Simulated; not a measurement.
# ThAs: equation of state

How stiff is ThAs, and at what volume does the pressure vanish? The cell is scaled evenly, atoms carried along, and solved with LAPW, PAW and all-electron datasets made for the crystal.

Method: DFT PBE, scalar-relativistic.

### Step 1. The structure to begin with

Symmetry: Fm-3m, No. 225, cubic system. The conventional cell has a = 5.972 Å, b = 5.972 Å, c = 5.972 Å, α = 90.00°, β = 90.00°, γ = 90.00°. Th (site symmetry m-3m) has 6 As at 2.99 Å as nearest neighbours. As (site symmetry m-3m) is surrounded by 6 Th at 2.99 Å.

As a file:

```
CELL_PARAMETERS angstrom
0.00000 2.98600 2.98600
2.98600 0.00000 2.98600
2.98600 2.98600 0.00000
ATOMIC_POSITIONS crystal
Th 0.00000 0.00000 0.00000
As 0.50000 0.50000 0.50000
```

The cell is a deposited one (Crystallography Open Database entry 9008741); the temperature and pressure of the measurement aren't taken into account, and nothing was relaxed.

Atoms are numbered in the order of the input: Th1, As2.

### Step 2. Volume × 0.95, LAPW

The input, input.yaml:

```yaml
crystal:
  lattice:
    - [0.0, 2.9353800515, 2.9353800515]
    - [2.9353800515, 0.0, 2.9353800515]
    - [2.9353800515, 2.9353800515, 0.0]
  atoms:
    - { symbol: Th, position: [0.0, 0.0, 0.0] }
    - { symbol: As, position: [0.5, 0.5, 0.5] }
kpoints:
  mp_grid: { grid: [10, 10, 10] }
scf:
  occupations: { method: fermi_dirac, width: 0.05 }
hamiltonian:
  xc: pbe
  pseudopotentials: { kind: all_electron, lapw: { basis_error: 0.00025 } }
output:
  forces: true
  stress: true
  eigenvalues: true
```

Log (excerpt; [...] marks lines left out):

```text
LAPW: plane waves up to 7.855 Å⁻¹, error target 2.5e-4 eV per atom; small_component_spin mean_spin; As in spheres of 1.441 Å, 23 of its electrons in bands, Dirac shells []; Th in spheres of 1.494 Å, 44 of its electrons in bands, Dirac shells []
[...]
Pseudopotentials: kind: all_electron
Pseudopotential: Th, LAPW, valence charge 44, Koelling and Harmon's equation, gaussian nucleus
Pseudopotential: As, LAPW, valence charge 23, Koelling and Harmon's equation, gaussian nucleus
Functional definition: PBE
[...]
Crystal: 2 atoms, lattice volume = 50.585 Å³
Basis set: ecut = 235.0760481536516 eV, 411 PW (Γ), exchange–correlation at level 2
Bands: 41, of which v1, the nominal top of the filled ones, is band 34 counted from 1 (33 counted from 0)
Symmetry: 48 space group operations
Space group: Fm-3m (ITA 225), of the structure as read, at distance tolerance 3.7e-5 Å
k-points: 47 of 1000
[...]
SCF iter   1: F=—  HF=-780829.550771 eV  |F-HF|=—  |Δ(HF+E_count)|=         —  Δρ=2.25e-2  dr2=5.01e-1  ethr=7.48e-4  ⟨swp⟩=2.1  Hψ=11783  notcnv=0
[...]
the basis was enlarged: its passes take 435.0 KiB over the memory plan, 1 of 1 planned eigensolver slots
[...]
SCF iter   9: F=-780829.423722 eV  HF=-780829.423722 eV  |F-HF|=3.15e-8  |Δ(HF+E_count)|=   4.48e-7  Δρ=1.31e-5  dr2=8.80e-8  ethr=4.27e-9  ⟨swp⟩=2.8  Hψ=5875  notcnv=0
[...]
SCF converged after 9 iterations
Free energy (F): -780829.423722 eV
[...]
E sigma→0 (E₀):  -780829.418270 eV
Entropy (-TS):   -0.010903 eV (-5.451 meV/atom)
Fermi energy:    18.447894 eV
[...]
--- Forces (eV/Å), atoms counted from 1 ---
  atom   1  Th     0.00000000    -0.00000000    -0.00000000
  atom   2  As     0.00000000    -0.00000000    -0.00000000
[...]
--- Stress (GPa, compression-positive) ---
        8.280912       0.000000      -0.000000
        0.000000       8.280912      -0.000000
       -0.000000      -0.000000       8.280912
  P = ⅓ Tr σ = 8.2809 GPa (82.809 kbar)
--- Band table (eV; the first three rows and the last of 47) ---
[...]
```

It took 21 s on 1 thread, shared host.

This run gives: pressure 8.28 GPa; no gap.

### Step 3. Volume × 0.95, PAW

input.yaml: that of step 2 with these lines changed.

```diff
@@ -14,3 +14,3 @@
   xc: pbe
-  pseudopotentials: { kind: all_electron, lapw: { basis_error: 0.00025 } }
+  pseudopotentials: { kind: paw }
 output:
@@ -19 +19,2 @@
   eigenvalues: true
+  efg: { contact_densities: true }
```

Log (excerpt; [...] marks lines left out):

```text
Th: output.efg is read without spin–orbit coupling, which moves field gradients at and beside such atoms by some per cent and up to a factor of two; PAW files take it under magnetization.noncollinear and magnetization.spin_orbit
[...]
Pseudopotentials: kind: paw
Pseudopotential: Th, paw, valence charge 12, recommended cutoff 420 eV (normal)
Pseudopotential: As, paw, valence charge 15, recommended cutoff 420 eV (normal)
[... 1 set-up line as earlier in the session ...]
[...]
Crystal: 2 atoms, lattice volume = 50.585 Å³
Basis set: ecut = 420 eV, 965 PW (Γ), exchange–correlation on 60×60×60 points (8 copies of the dense FFT grid, shifted against one another)
Bands: 18, of which v1, the nominal top of the filled ones, is band 14 counted from 1 (13 counted from 0)
[... 2 set-up lines as earlier in the session ...]
k-points: 47 of 1000
[...]
  atom   1  Th    -0.00000000     0.00000000    -0.00000000
  atom   2  As     0.00000000    -0.00000000     0.00000000
[...]
--- Stress (GPa, compression-positive) ---
        8.231456      -0.000000      -0.000000
        0.000000       8.231456       0.000000
        0.000000       0.000000       8.231456
  P = ⅓ Tr σ = 8.2315 GPa (82.315 kbar)
--- PAW observables at the nuclei: V_zz in 10²¹ V/m², potentials from the cell's mean, atoms counted from 1 ---
  atom   1  Th V_zz =    -0.000000   η = 0.0000   by run symmetry: forbidden
            electrostatic potential = -20419.754384 V   contact ρ = 31074655.995920 e/Å³
  atom   2  As V_zz =    -0.000000   η = 0.0000   by run symmetry: forbidden
            electrostatic potential = -4523.716019 V   contact ρ = 235490.316430 e/Å³
--- Band table (eV; the first three rows and the last of 47) ---
  k-point 0: bands = ["-24.8987", "-20.4251", "-20.4251", "-20.4032", "-20.4032", "-20.4032", "-2.6574", "-2.6574", "-2.6574", "2.9407", "13.1289", "13.1289", "13.1289", "14.8594", "14.8594", "14.8594", "15.8539", "16.1197"]
[...]
```

Wall time 5.1 s (1 thread, shared host).

In short: pressure 8.23 GPa; no gap.

### Step 4. Volume × 0.95, crystal datasets

input.yaml: that of step 3 with these lines changed.

```diff
@@ -14,3 +14,3 @@
   xc: pbe
-  pseudopotentials: { kind: paw }
+  pseudopotentials: { kind: all_electron, datasets: crystal }
 output:
```

Log (excerpt; [...] marks lines left out):

```text
[...]
Th: output.efg is read without spin–orbit coupling, which moves field gradients at and beside such atoms by some per cent and up to a factor of two; PAW files take it under magnetization.noncollinear and magnetization.spin_orbit
[...]
[... 1 set-up line as earlier in the session ...]
Pseudopotential: Th, paw, valence charge 12, recommended cutoff 300 eV (normal), Koelling and Harmon's equation, gaussian nucleus
Pseudopotential: As, paw, valence charge 15, recommended cutoff 300 eV (normal), Koelling and Harmon's equation, gaussian nucleus
[... 1 set-up line as earlier in the session ...]
[...]
Crystal: 2 atoms, lattice volume = 50.585 Å³
Basis set: ecut = 300 eV, 609 PW (Γ), exchange–correlation on 48×48×48 points (8 copies of the dense FFT grid, shifted against one another)
Bands: 18, of which v1, the nominal top of the filled ones, is band 14 counted from 1 (13 counted from 0)
[... 1 set-up line as earlier in the session ...]
[...]
  atom   1  Th    -0.00000000     0.00000000    -0.00000000
  atom   2  As     0.00000000     0.00000000    -0.00000000
[...]
--- Stress (GPa, compression-positive) ---
        8.279713      -0.000000       0.000000
       -0.000000       8.279713      -0.000000
       -0.000000       0.000000       8.279713
  P = ⅓ Tr σ = 8.2797 GPa (82.797 kbar)
--- PAW observables at the nuclei: V_zz in 10²¹ V/m², potentials from the cell's mean, atoms counted from 1 ---
  atom   1  Th V_zz =    +0.000000   η = 0.0000   by run symmetry: forbidden
            electrostatic potential = -20419.868272 V   contact ρ = 31047117.755712 e/Å³
  atom   2  As V_zz =    -0.000000   η = 0.0000   by run symmetry: forbidden
            electrostatic potential = -4523.624990 V   contact ρ = 235561.651946 e/Å³
--- Band table (eV; the first three rows and the last of 47) ---
  k-point 0: bands = ["-21.1931", "-16.7378", "-16.7378", "-16.7160", "-16.7160", "-16.7160", "1.0449", "1.0449", "1.0449", "6.6399", "16.8291", "16.8291", "16.8291", "18.5581", "18.5581", "18.5581", "19.5580"]
[...]
```

Run time: 11 s. Hardware: 1 thread, shared host.

Read from it: pressure 8.28 GPa; no gap.

### Step 5. Volume × 0.975, LAPW

The input, input.yaml:

```yaml
crystal:
  lattice:
    - [0.0, 2.9609063766, 2.9609063766]
    - [2.9609063766, 0.0, 2.9609063766]
    - [2.9609063766, 2.9609063766, 0.0]
  atoms:
    - { symbol: Th, position: [0.0, 0.0, 0.0] }
    - { symbol: As, position: [0.5, 0.5, 0.5] }
kpoints:
  mp_grid: { grid: [10, 10, 10] }
scf:
  occupations: { method: fermi_dirac, width: 0.05 }
hamiltonian:
  xc: pbe
  pseudopotentials: { kind: all_electron, lapw: { basis_error: 0.00025 } }
output:
  forces: true
  stress: true
  eigenvalues: true
```

Log (excerpt; [...] marks lines left out):

```text
LAPW: plane waves up to 7.761 Å⁻¹, error target 2.5e-4 eV per atom; small_component_spin mean_spin; As in spheres of 1.454 Å, 23 of its electrons in bands, Dirac shells []; Th in spheres of 1.507 Å, 44 of its electrons in bands, Dirac shells []
[...]
[... 4 set-up lines as earlier in the session ...]
[...]
Crystal: 2 atoms, lattice volume = 51.916 Å³
Basis set: ecut = 229.48465116134744 eV, 411 PW (Γ), exchange–correlation at level 2
Bands: 41, of which v1, the nominal top of the filled ones, is band 34 counted from 1 (33 counted from 0)
[... 2 set-up lines as earlier in the session ...]
k-points: 47 of 1000
[...]
SCF iter   1: F=—  HF=-780829.609074 eV  |F-HF|=—  |Δ(HF+E_count)|=         —  Δρ=2.24e-2  dr2=5.24e-1  ethr=7.82e-4  ⟨swp⟩=2.0  Hψ=11771  notcnv=0
[...]
the basis was enlarged: its passes take 391.3 KiB over the memory plan, 1 of 1 planned eigensolver slots
[...]
SCF iter  10: F=-780829.478439 eV  HF=-780829.478439 eV  |F-HF|=8.61e-9  |Δ(HF+E_count)|=   6.89e-8  Δρ=4.79e-6  dr2=2.56e-8  ethr=1.90e-10  ⟨swp⟩=3.0  Hψ=6008  notcnv=0
[...]
SCF converged after 10 iterations
Free energy (F): -780829.478439 eV
[...]
E sigma→0 (E₀):  -780829.472770 eV
Entropy (-TS):   -0.011337 eV (-5.669 meV/atom)
Fermi energy:    17.948888 eV
[...]
--- Forces (eV/Å), atoms counted from 1 ---
  atom   1  Th    -0.00000000     0.00000000    -0.00000000
  atom   2  As     0.00000000    -0.00000000     0.00000000
[...]
--- Stress (GPa, compression-positive) ---
        4.965814       0.000000       0.000000
        0.000000       4.965814       0.000000
        0.000000       0.000000       4.965814
  P = ⅓ Tr σ = 4.9658 GPa (49.658 kbar)
--- Band table (eV; the first three rows and the last of 47) ---
[...]
```

It took 23 s on 1 thread, shared host.

Result: pressure 4.97 GPa; no gap.

### Step 6. Volume × 0.975, PAW

input.yaml: that of step 5 with these lines changed.

```diff
@@ -14,3 +14,3 @@
   xc: pbe
-  pseudopotentials: { kind: all_electron, lapw: { basis_error: 0.00025 } }
+  pseudopotentials: { kind: paw }
 output:
@@ -19 +19,2 @@
   eigenvalues: true
+  efg: { contact_densities: true }
```

Log (excerpt; [...] marks lines left out):

```text
Th: output.efg is read without spin–orbit coupling, which moves field gradients at and beside such atoms by some per cent and up to a factor of two; PAW files take it under magnetization.noncollinear and magnetization.spin_orbit
[...]
[... 4 set-up lines as earlier in the session ...]
[...]
Crystal: 2 atoms, lattice volume = 51.916 Å³
Basis set: ecut = 420 eV, 965 PW (Γ), exchange–correlation on 60×60×60 points (8 copies of the dense FFT grid, shifted against one another)
Bands: 18, of which v1, the nominal top of the filled ones, is band 14 counted from 1 (13 counted from 0)
[... 2 set-up lines as earlier in the session ...]
k-points: 47 of 1000
[...]
  atom   1  Th    -0.00000000    -0.00000000    -0.00000000
  atom   2  As     0.00000000     0.00000000     0.00000000
[...]
--- Stress (GPa, compression-positive) ---
        4.918856       0.000000       0.000000
        0.000000       4.918856       0.000000
        0.000000      -0.000000       4.918856
  P = ⅓ Tr σ = 4.9189 GPa (49.189 kbar)
--- PAW observables at the nuclei: V_zz in 10²¹ V/m², potentials from the cell's mean, atoms counted from 1 ---
  atom   1  Th V_zz =    +0.000000   η = 0.0000   by run symmetry: forbidden
            electrostatic potential = -20419.084837 V   contact ρ = 31074650.537589 e/Å³
  atom   2  As V_zz =    -0.000000   η = 0.0000   by run symmetry: forbidden
            electrostatic potential = -4523.173719 V   contact ρ = 235490.234860 e/Å³
--- Band table (eV; the first three rows and the last of 47) ---
  k-point 0: bands = ["-25.4097", "-20.8467", "-20.8467", "-20.8262", "-20.8262", "-20.8262", "-3.1615", "-3.1615", "-3.1615", "2.6031", "12.7265", "12.7265", "12.7265", "14.4577", "14.4577", "14.4577", "15.4153", "15.6663"]
[...]
```

Wall time 5 s (1 thread, shared host).

Read from it: pressure 4.92 GPa; no gap.

(Part 1 of 2 ends here.)
